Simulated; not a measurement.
Equation of state of SrI₂ and its gap

A database entry relaxed whole under r2SCAN (Pnma):

```
Sr I
1.0
    12.47645    0.00000    0.00000
     0.00000    4.97575    0.00000
     0.00000    0.00000    8.48090
Sr I
4 8
Direct
  0.17013 0.25000 0.12914
  0.32987 0.75000 0.62914
  0.67013 0.25000 0.37086
  0.82987 0.75000 0.87086
  0.39292 0.25000 0.37381
  0.10708 0.75000 0.87381
  0.89292 0.25000 0.12619
  0.60708 0.75000 0.62619
  0.37688 0.25000 0.87863
  0.12312 0.75000 0.37863
  0.87688 0.25000 0.62137
  0.62312 0.75000 0.12137
```

The cell was scaled uniformly, its shape held, and the atoms relaxed at each volume with plane-wave PAW DFT (r2SCAN, 500 eV, 4×6×4 Γ-centred mesh, fermi-dirac occupations of width 0.020 eV; no spin, no spin-orbit coupling). One row is withheld.

| volume (Å³/atom) | energy over the lowest (meV/atom) | pressure (GPa) | gap over mesh and path (eV) |
| --- | --- | --- | --- |
| 41.242 | 9.7 | 1.25 | 4.114 |
| 42.119 | 4.2 | 0.79 | 4.169 |
| 42.997 | ? | ? | ? |
| 43.874 | 0.0 | 0.00 | 4.272 |
| 44.752 | 0.8 | -0.30 | 4.316 |
| 45.629 | 3.2 | -0.56 | 4.352 |
| 46.507 | 6.8 | -0.78 | 4.384 |

Fit the pressures of the other rows to the third-order Birch-Murnaghan form.

With f = [(V₀/V)^(2/3) − 1]/2 and P = 3B₀f(1 + 2f)^(5/2)[1 + 3(B₀′ − 4)f/2], least squares gives V₀ = 43.89 Å³ an atom, B₀ = 16.4 GPa and B₀′ = 6.6; the rows miss the fit by less than 0.01 GPa. The slope of the energies differs from these pressures by less than 0.05 GPa.

How does the gap move with volume?

A parabola in ln(V/V₀) through the other rows has the slope dE_g/d ln V = +2.2 eV at V₀, so by B₀ the gap moves by -137 meV a GPa at this fixed shape: it narrows under pressure.

What does the withheld row hold?

The fit gives 0.36 GPa at 42.997 Å³; the run gave 0.37 GPa and 1.0 meV an atom. Its gap is 4.221 eV, against 4.224 eV from the parabola.

Caveats: the shape of the cell was held, so B₀ is an upper bound where the axes differ in stiffness; 0 K, fixed nuclei; the symmetry was kept, and this need not be the phase that is stable at 0 K; one mesh for all volumes; r2SCAN gaps lie as a rule under measured ones; the slope of the gap can be off by tens of per cent, more where shallow d levels or spin-orbit coupling act on the edges; no spin-orbit coupling, which narrows gaps of heavier elements; pressure is positive in compression.

Time and hardware: 8 timed runs behind this (inputs of 12 atoms) needed 57 s to 2.4 min of wall time each (median 96 s), on 4 threads of AMD EPYC 9R45 (Zen 5). Launch command: `dft run input.yaml --threads 4 --pin off --max-ram 10240MiB --backend cpu --events-out ev --progress --plain --runs-dir out`. The hosts were shared with other jobs. The program was a development build.
